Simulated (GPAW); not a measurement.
# MoSe4 in GPAW: the effect of functional

Slab: MoSe4, a slab with vacuum.

```xyz
5
Lattice="3.3204 0.0000 0.0000 -1.6602 2.8755 0.0000 0.0000 0.0000 46.8749" Properties=species:S:1:pos:R:3 pbc="T T T"
Se    0.0000    1.9170    7.5000
Se    0.0000    1.9170   21.7837
Mo    0.0000    0.0000   23.4375
Se    0.0000    1.9170   25.0913
Se    0.0000    1.9170   39.3749
```

The cell isn't the ideal one: the (0 0 1) slab of MoSe2, cut from the database cell, not relaxed.

Alike in all runs:

* Program: GPAW 26.7.0
* Task: single point
* Cutoff: 450 eV
* Basis: pw
* k mesh: 9 × 9 × 1
* Occupations: fermi-dirac, width 0.05 eV
* Spin: no spin polarisation

```tsv
functional	potentials or basis	work function (eV)
LDA	the program's PAW data sets (release 1.2.1) made for this functional	6.68
PBEsol	PAW data sets generated in the run's folder for this functional	6.52
RPBE	the program's PAW data sets (release 1.2.1) made for this functional	6.40
r2SCAN	GPAW PAW data sets (gpaw-data 1.2.1)	?
BEEF-vdW	GPAW PAW data sets (gpaw-data 1.2.1)	6.69
revPBE	the program's PAW data sets (release 1.2.1) made for this functional	6.40
WC	PAW data sets generated in the run's folder for this functional	6.52
```

Question: What does the run with functional r2SCAN give?

Answer: Work function 6.79 eV.

Runs at the PBE level aren't shown here.

Wall time of the runs with 5 atoms in the input: LDA single point, 2.7 min; BEEF-vdW single point, 2.8 min; RPBE single point, 3.3 min; WC single point, 3.8 min; PBEsol single point, 3.8 min; revPBE single point, 4.2 min; r2SCAN single point, 9.3 min. They ran on one thread of Arm Neoverse V2. This isn't a like-for-like benchmark. The hosts were shared, so the times are rough.
